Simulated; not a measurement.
GdTlTe2 (R-3m), DFT, PBE, all-electron LAPW, scalar-relativistic.

Command: `dft run input.yaml --threads 2 --pin off --max-ram 6144MiB --backend cpu --events-out ev --progress --plain --runs-dir out`

```yaml
crystal:
  lattice:
    - [2.2461994078, 1.2968438328, 8.1286502263]
    - [-2.2461994078, 1.2968438328, 8.1286502263]
    - [0.0, -2.5936876655, 8.1286502263]
  atoms:
    - { symbol: Gd, position: [0.0, 0.0, 0.0], spin: -6.9 }
    - { symbol: Tl, position: [0.5, 0.5, 0.5] }
    - { symbol: Te, position: [0.7384081, 0.7384081, 0.7384081] }
    - { symbol: Te, position: [0.2615919, 0.2615919, 0.2615919] }
magnetization:
  spin_polarized: true
kpoints:
  mp_grid: { grid: [6, 6, 6] }
scf:
  occupations: { method: fermi_dirac, width: 0.05 }
hamiltonian:
  xc: pbe
  pseudopotentials: { kind: all_electron, lapw: { basis_error: 0.001 } }
output:
  forces: true
  stress: true
  eigenvalues: true
  eigenstates:
    nscf_kmesh: { grid: [6, 6, 6] }
    top_band: c92
    magnetocrystalline_anisotropy: {}
```

Task: How does this run end?

Result: The input was rejected before any iteration. The one-run force-theorem output is served on PAW, not on LAPW.
```
Error: hamiltonian.pseudopotentials.kind: all_electron, on LAPW, beside a feature not built for it (output.eigenstates.paw_projections: true / output.eigenstates.exchange_field: true / output.eigenstates.exchange_couplings / output.eigenstates.magnetocrystalline_anisotropy; output.eigenstates.magnetocrystalline_anisotropy) — this kind: all_electron run is on LAPW (the input types lapw, or this build lists no dataset of some species for it), which doesn't serve the settings named, or a reason given rules them out; change or remove each, or, where each species has a listed dataset, leave lapw and dirac_shells out and run without spin–orbit coupling, or set another kind (and leave the keys of all_electron out)
```

The run behind this (4 atoms in its input) lasted 0.29 s of wall time on 2 threads of Arm Neoverse V1, with a peak memory of 0.064 GiB. The host was shared with other jobs. The program was a development build.
